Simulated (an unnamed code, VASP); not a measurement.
## Two plane-wave programs on MgSn

```
Sn Mg
1.0
     0.00000    2.95629    2.95629
     2.95629    0.00000    2.95629
     2.95629    2.95629    0.00000
Sn Mg
1 1
Direct
  0.50000 0.50000 0.50000
  0.00000 0.00000 0.00000
```

Change from the starting cell: volume scaled by 0.96.

Alike in both runs: task single point; functional PBE; k mesh 8 × 8 × 8; occupations fermi-dirac, width 0.05 eV; no spin polarisation.

```csv
,VASP,unnamed code
version,VASP 6.6.1,unnamed code
potentials or method,"VASP PAW PBE potentials, release 64 (Sn_d, Mg)",unnamed-code PAW
plane-wave cutoff (eV),520,420
valence electrons in the cell,16,24
```

The unnamed code gave:

| Item | Value |
| --- | --- |
| gap on the k mesh at the Fermi level (eV) | none |
| pressure (GPa) | 1.7 |

Question: Which values does VASP return?

Answer: gap on the k mesh at the Fermi level (eV): none; pressure (GPa): 1.6.

A gap of «none» marks a metal or a gap that the smearing closes. The two sets of potentials don't hold the same shells in valence.

Cost of the runs:

- unnamed code: 0.71 s of wall time on 2 threads of an Arm Neoverse V2, started by `dft run input.yaml --threads 2 --pin off --max-ram 5120MiB --backend cpu --events-out ev --progress --plain --runs-dir out`.

Each run was timed once on a host shared with other jobs, which can slow it. A time includes anything else that the run computed. The unnamed code was a development build. These times show the scale of the cost.
